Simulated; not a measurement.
# GeSe: relaxation of cell and atoms with PBE

The system is GeSe.

```
Se Ge
1.0
     0.00000    2.80845    2.80845
     2.80845    0.00000    2.80845
     2.80845    2.80845    0.00000
Se Ge
1 1
Direct
  0.50000 0.50000 0.50000
  0.00000 0.00000 0.00000
```

Measurements of this composition are mostly on another form, of space group No. 62.

```yaml
Program: an electronic-structure code
Task: relaxation of cell and atoms
Functional: PBE
Potentials_or_basis: all-electron LAPW, scalar-relativistic
Basis_error_allowed: 0.001 eV/atom
k_mesh: 8 × 8 × 8
Occupations: fermi-dirac, width 0.05 eV
Spin: no spin polarisation
```

- Relaxed volume: 22.72 Å³/atom
- Relaxed cell: a = 4.005 Å, b = 4.005 Å, c = 4.005 Å, α = 60.00°, β = 60.00°, γ = 60.00°
- Space group after relaxing (to 0.05 Å): Fm-3m (No. 225)
- Energy gained by relaxing: 2.5 meV/atom
- Ionic steps: 4
- Pressure after relaxing: 0.0 GPa

Step by step:
| step | energy change (eV) | largest force (eV/Å) | volume (Å³) |
| --- | --- | --- | --- |
| 1 | 0.0000 | 0.0000 | 44.30 |
| 2 | -0.0035 | 0.0000 | 46.04 |
| 3 | -0.0051 | 0.0000 | 45.44 |
| 4 | -0.0050 | 0.0000 | 45.44 |

Final structure:
```
Se Ge
1.0
     0.00000    2.83224    2.83224
     2.83224    0.00000    2.83224
     2.83224    2.83224    0.00000
Se Ge
1 1
Direct
  0.50000 0.50000 0.50000
  0.00000 0.00000 0.00000
```

It took 23 s on 1 thread of Arm Neoverse V1 (shared host), peak memory 0.29 GiB.
